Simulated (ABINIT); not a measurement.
AlGaN2: single point with LDA-Teter

AlGaN2:

```
CELL_PARAMETERS angstrom
3.14528 0.00000 0.00000
-1.57264 2.72389 0.00000
0.00000 0.00000 5.09689
ATOMIC_POSITIONS crystal
Ga 0.66667 0.33333 0.49717
Al 0.00000 0.00000 0.99926
N 0.00000 0.00000 0.62816
N 0.66667 0.33333 0.11180
```

The cell comes from a database or a generator and needn't be the stable form of this composition.

- Program: ABINIT 10.8.3 (patched build)
- Task: single point
- Functional: LDA-Teter
- Potentials or basis: PseudoDojo NC SR LDA v0.4.1 standard
- Cutoff: 1088 eV
- k mesh: 8 × 8 × 4
- Occupations: fermi-dirac, width 0.05 eV
- Spin: no spin polarisation

```
Pressure                                              : -5.6 GPa
Largest force                                         : 0.148 eV/Å
Band gap on the k mesh                                : 2.92 eV, direct
Valence electrons inside the program's atomic spheres : Ga 10.92; Al 1.09; N 5.28, 5.29
```

Forces on the atoms (eV/Å):
```
Ga   0.000  0.000  0.019
Al   0.000  0.000  0.016
N    0.000  0.000 -0.148
N    0.000  0.000  0.113
```

Stress tensor (GPa, compression positive):
```
-5.75  0.00  0.00
 0.00 -5.75  0.00
 0.00  0.00 -5.41
```

Levels at points of the mesh, in eV from the valence-band top:
| k point | band 10 | band 11 | band 12 | band 13 | band 14 | band 15 | band 16 | band 17 |
| --- | --- | --- | --- | --- | --- | --- | --- | --- |
| (0.00, 0.00, 0.00) | -1.09 | -0.11 | 0.00 | 0.00 | 2.92 | 5.48 | 9.59 | 10.41 |
| (0.50, 0.00, 0.00) | -3.88 | -2.46 | -2.11 | -0.86 | 5.13 | 5.78 | 6.71 | 9.63 |
| (0.00, 0.00, 0.50) | -0.89 | -0.89 | -0.22 | -0.22 | 4.88 | 5.64 | 8.83 | 9.53 |
| (0.50, 0.00, 0.50) | -1.94 | -1.83 | -1.64 | -1.43 | 4.46 | 5.02 | 7.66 | 8.93 |

Wall time 3.2 min on 1 thread of Intel(R) Xeon(R) Platinum 8175M CPU @ 2.50GHz (Skylake/Cascade Lake) (shared host), peak memory 0.1 GiB.
